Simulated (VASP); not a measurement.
## A VASP 6.6.1 single-point calculation on TlBr

INCAR

```
SIGMA = 0.01
ENCUT = 300
EDIFF = 1E-7
ALGO = Normal
ISMEAR = 0
LCHARG = .FALSE.
IBRION = -1
NBANDS = 17
METAGGA = R2SCAN
NELM = 97
PREC = Accurate
LREAL = .FALSE.
NSW = 0
LASPH = .TRUE.
LWAVE = .FALSE.
ISIF = 2
```

KPOINTS

```
KPOINTS created by Atomic Simulation Environment
0
Gamma
6 6 6
0 0 0
```

POSCAR

```
Tl Br
 1.0000000000000000
     0.0000000000000000    3.3683841599000002    3.3683841599000002
     3.3683841599000002    0.0000000000000000    3.3683841599000002
     3.3683841599000002    3.3683841599000002    0.0000000000000000
 Tl  Br
   1   1
Cartesian
  0.0000000000000000  0.0000000000000000  0.0000000000000000
  3.3683841599000002  3.3683841599000002  3.3683841599000002
```

The recommended PBE PAW datasets give the neutral cell 20 valence electrons.

Command

```
mpirun -np 1 vasp_std
```

Predict the outcome of this run.

It converged. Results: gap between bands v and c on the k mesh 2.60 eV; least direct gap on the k mesh 2.60 eV; pressure -0.6 GPa. Band v is the last that the valence electrons fill when counted band by band, and c is the next.

OSZICAR

```
N       E                     dE             d eps       ncg     rms          rms(c)
DAV:   1     0.423050917075E+00    0.42305E+00   -0.71997E+03   600   0.646E+02
DAV:   2    -0.711916859426E+02   -0.71615E+02   -0.70071E+02   677   0.168E+02
DAV:   3    -0.737319114286E+02   -0.25402E+01   -0.25352E+01   649   0.289E+01
DAV:   4    -0.737459249675E+02   -0.14014E-01   -0.14012E-01   691   0.255E+00
DAV:   5    -0.737460718232E+02   -0.14686E-03   -0.14685E-03   664   0.249E-01    0.233E+00
DAV:   6    -0.684124239556E+02    0.53336E+01   -0.15933E+00   558   0.101E+01    0.279E+00
DAV:   7    -0.683705415672E+02    0.41882E-01   -0.17701E-01   668   0.210E+00    0.147E+00
DAV:   8    -0.683771755589E+02   -0.66340E-02   -0.33633E-02   588   0.119E+00    0.480E-01
DAV:   9    -0.683827618632E+02   -0.55863E-02   -0.87943E-03   556   0.645E-01    0.164E-01
DAV:  10    -0.683829956365E+02   -0.23377E-03   -0.55157E-04   708   0.144E-01    0.508E-02
DAV:  11    -0.683831112826E+02   -0.11565E-03   -0.14604E-04   600   0.768E-02    0.171E-02
DAV:  12    -0.683831104484E+02    0.83419E-06   -0.15520E-05   686   0.220E-02    0.292E-03
DAV:  13    -0.683831107658E+02   -0.31737E-06   -0.51765E-07   647   0.442E-03    0.159E-03
DAV:  14    -0.683831107272E+02    0.38610E-07   -0.47499E-08   501   0.146E-03
   1 F= -.68383111E+02 E0= -.68383111E+02  d E =-.463316E-18
```

On sound settings r²SCAN gives a gap of 2.60 eV on its mesh and a pressure of -0.5 GPa for the intended cell.

Timing: the VASP run behind this (2 atoms in its input) took 38 s of wall time on one MPI rank of Intel Xeon Platinum 8488C. The host was shared, so the time is rough.
